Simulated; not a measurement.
# Na2Te (Fm-3m): G0W0 against its settings

A 3-atom cell of Na2Te started from a crystallographic database, relaxed with r2SCAN; one-shot G0W0 without spin-orbit coupling. The values are computed, spin-unpolarised, and not measurements.

```cif
data_structure
_symmetry_space_group_name_H-M 'Fm-3m'
_symmetry_Int_Tables_number 225
_cell_length_a 7.2782
_cell_length_b 7.2782
_cell_length_c 7.2782
_cell_angle_alpha 90.000
_cell_angle_beta 90.000
_cell_angle_gamma 90.000
_cell_volume 385.53
loop_
_atom_site_label
_atom_site_type_symbol
_atom_site_symmetry_multiplicity
_atom_site_Wyckoff_symbol
_atom_site_fract_x
_atom_site_fract_y
_atom_site_fract_z
_atom_site_occupancy
Na1 Na 8 c 0.25000 0.75000 0.75000 1
Te1 Te 4 a 0.00000 0.00000 0.00000 1
```

Gaps are read over the mesh points alone. G0W0 here is at a finite number of bands, screening cutoff and k mesh, not at the basis limit.
```csv
start,potentials,frequency model,mesh,empty bands,screening cutoff (eV),Kohn-Sham gap (eV),G0W0 gap (eV),rough cost
r2SCAN,PAW,contour deformation,4×4×4,362,140,2.67,3.79,4 core-minutes
r2SCAN,PAW,contour deformation,4×4×4,666,210,2.67,3.83,20 core-minutes
HSE06,PAW,contour deformation,4×4×4,362,140,2.89,3.91,11 core-minutes
LDA,PAW,contour deformation,4×4×4,362,140,1.87,3.28,4 core-minutes
PBE,PAW,contour deformation,4×4×4,362,140,2.09,3.43,4 core-minutes
r2SCAN,PAW,Godby-Needs pole,4×4×4,362,140,2.67,3.82,5 core-minutes
r2SCAN,PAW,contour deformation,4×4×4,156,80,2.67,3.71,60 core-seconds
r2SCAN,norm-conserving,contour deformation,4×4×4,362,140,2.67,3.79,11 core-minutes
```

G0W0 moves the gap on the mesh from 2.67 eV (r2SCAN) to 3.83 eV (direct at Γ). Renormalisation factors Z lie between 0.76 and 0.82.

Raising bands and cutoff together moves the gap by +0.08 eV (80 to 140 eV), then +0.04 eV (140 to 210 eV); the last step is small, which bounds nothing strictly. Starting from HSE06 (2.89 eV against r2SCAN's 2.67 eV) gives 3.91 eV, +0.12 eV from G0W0@r2SCAN at the same screening cutoff. Starting from LDA (1.87 eV against r2SCAN's 2.67 eV) gives 3.28 eV, -0.51 eV from G0W0@r2SCAN at the same screening cutoff. Starting from PBE (2.09 eV against r2SCAN's 2.67 eV) gives 3.43 eV, -0.36 eV from G0W0@r2SCAN at the same screening cutoff. The Godby-Needs plasmon pole differs from contour deformation by +0.03 eV. Norm-conserving potentials (wave cutoff 1250 eV against 500 eV) shift the quasiparticle gap by 0.00 eV and the r2SCAN gap by 0.00 eV. r2SCAN runs take a wave cutoff of 500 eV.

Hardware used for the timed runs behind this: 2 threads of Arm Neoverse V1. The hosts were shared with other jobs. The program was a development build.
